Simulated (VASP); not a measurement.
Set up this calculation in VASP 6.6.1, as the native input.

| Property | Result |
| --- | --- |
| Task | single point |
| Functional | PBE |
| Potentials or basis | VASP PAW PBE potentials, release 64 (Ge_d, S) |
| Cutoff | 520 eV |
| k mesh | 8 × 8 × 3 |
| Occupations | fermi-dirac, width 0.05 eV |
| Spin | no spin polarisation |
| Further INCAR settings | ALGO = Normal; EDIFF = 1e-07; NBANDS = 35 |

The structure of GeS2 lies in POSCAR:

```
GeS2
1.0
    3.4873495500      0.0000000000      0.0000000000
    0.0000000000      3.4873495500      0.0000000000
    0.0000000000      0.0000000000     11.3804262100
Ge S
2 4
Direct
    0.4943740000      0.5018870000     -0.0016620000
   -0.0007480000     -0.0175760000      0.5030250000
    0.5026510000      0.0054020000      0.1259410000
    0.4976930000      0.0079300000      0.6262250000
   -0.0061800000      0.4964330000      0.3759530000
   -0.0052950000      0.5127610000      0.8779750000
```

The cell comes from a database or a generator and needn't be the stable form of this composition.

The cell isn't the ideal one: atoms moved at random, drawn with an rms of 0.05 Å.

One way to write it, as run:

INCAR

```
SYSTEM = GeS2
  PREC = Accurate
  ENCUT = 520
  EDIFF = 1E-7
  ISMEAR = -1
  SIGMA = 0.05
  LREAL = .FALSE.
  LASPH = .TRUE.
  NELM = 80
  ALGO = Normal
  ISIF = 2
  LWAVE = .FALSE.
  LCHARG = .FALSE.
  GGA = PE
  NBANDS = 35
```

KPOINTS

```
regular mesh
0
G
  8 8 3
  0 0 0
```

Potentials or basis: VASP PAW PBE potentials, release 64 (Ge_d, S).

Command:

```bash
$ cat potpaw_PBE.64/Ge_d/POTCAR potpaw_PBE.64/S/POTCAR > POTCAR
$ mpirun -np 1 vasp_std > vasp.out
```

Results of the run:

```
Pressure               : 1.7 GPa
Largest force          : 1.048 eV/Å
Band gap on the k mesh : 0.98 eV, indirect (least direct gap 1.27 eV)
```

Caveat: an odd mesh through Γ misses points on the zone boundary, where band edges often lie.

Run time: 7 min on 1 thread of Intel(R) Xeon(R) Platinum 8488C (Sapphire Rapids) (shared host), peak memory 0.49 GiB.
